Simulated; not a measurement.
Runs of the program on HgSe. Symmetry: F-43m, No. 216, cubic system. The conventional cell has a = 6.078 Å, b = 6.078 Å, c = 6.078 Å, α = 90.00°, β = 90.00°, γ = 90.00°. Hg (site symmetry -43m) has 4 Se at 2.63 Å as nearest neighbours. Se (site symmetry -43m) has 4 Hg at 2.63 Å as nearest neighbours.

```tsv
task	level	cell	k mesh	cutoff (eV)	smearing	points for each segment of the path	mesh quality	gap on the mesh (eV)	pressure (GPa)	relaxed volume (Å³/atom)
single point	PBEsol	another cell of the same crystal, with 2 atoms	8 × 8 × 8	420	gaussian 0.05 eV	-	not flagged	none	1.5	-
relaxation of cell and atoms	HSEsol	relaxed	4 × 4 × 4	420	fermi-dirac 0.05 eV	-	coarse	none	0.0	28.56
relaxation of cell and atoms	HSE06	relaxed	4 × 4 × 4	420	fermi-dirac 0.05 eV	-	coarse	none	0.0	29.69
band structure	r2SCAN50	as given	4 × 4 × 4	500	fermi-dirac 0.05 eV	4	coarse	2.15	0.9	-
band structure	HF	as given	4 × 4 × 4	420	fermi-dirac 0.05 eV	4	coarse	(b)	(a)	-
```

Alike in all rows: potentials or basis built-in PAW; no spin polarisation.

Task: Fill in the values left out.

Result: (a) 7.3; (b) 5.86.

Caveats: some runs use coarse meshes; the PAW data sets come from PBE, with cores solved anew for the run's functional, which leaves a small shift of forces and pressure; the plane-wave basis is chosen anew once the cell has moved, so the energies of steps on either side of that aren't comparable (some runs); spin-orbit coupling is left out, which moves the levels of the heavy elements (some runs); the thresholds are loose for stress (some runs).

A k mesh can miss the band edges, and the runs leave out spin-orbit coupling on Hg, Se.

A gap of «none» marks a metal or a gap under the smearing width.

Runs at the PBE level aren't shown here.

Wall time of the runs with 2 atoms in the input: PBEsol single point, 3.1 s on one thread; HSEsol cell relaxation, 94 s on 2 threads; HSE06 cell relaxation, 4.7 min on 2 threads; HF band structure, 8.7 min on 2 threads; r2SCAN50 band structure, 16 min on 2 threads. They ran on Intel Xeon at 2.3 GHz or Intel Xeon at 2.5 GHz (Skylake/Cascade Lake). Each time covers all that its run computed. The hosts were shared with other jobs. The program was a development build.
